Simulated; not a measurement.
**Ac under changes of volume**

One of the cells (38.201 Å³/atom); the others are scaled copies at fixed shape and fractional positions:

```
Ac
1.0
     0.00000    2.67309    2.67309
     2.67309    0.00000    2.67309
     2.67309    2.67309    0.00000
Ac
1
Direct
  0.00000 0.00000 0.00000
```

| Item | Value |
| --- | --- |
| Program | unnamed code |
| Functional | PBE |
| Potentials or basis | all-electron LAPW, scalar-relativistic |
| Cutoff | 123 eV (chosen from the basis error) |
| Basis error allowed | 0.0005 eV/atom |
| k mesh | 9 × 9 × 9 |
| Occupations | fermi-dirac, width 0.05 eV |
| Spin | no spin polarisation |

| volume (Å³/atom) | energy over the lowest point (meV/atom) | pressure (GPa) |
| --- | --- | --- |
| 35.953 | 136.96 | 8.0 |
| 36.702 | 101.64 | 7.1 |
| 37.451 | 70.71 | 6.2 |
| 38.201 | ? | ? |
| 38.950 | 20.33 | 4.7 |
| 39.699 | 0.00 | 4.1 |

Question: What does the run at 38.201 Å³/atom give?

Answer: Energy over the lowest point 43.77 meV/atom; pressure 5.5 GPa.

Worked out: A Birch-Murnaghan fit of order 3 (a polynomial in V^(-2/3)) to the other rows has no minimum within the range. It gives 43.75 meV/atom at 38.201 Å³/atom, against the run's 43.77, and -dE/dV = 5.4 GPa, against 5.5.

Energies are extrapolated to zero smearing.

Timing: 6 timed runs behind this (PBE single point) took 1.8 to 2.2 s of wall time each (median 2.1 s), on 2 threads of Arm Neoverse V2. Launch command: `dft run input.yaml --threads 2 --pin off --max-ram 5120MiB --backend cpu --events-out ev --progress --plain --runs-dir out`. The hosts were shared, so the times are rough. The program was a development build.
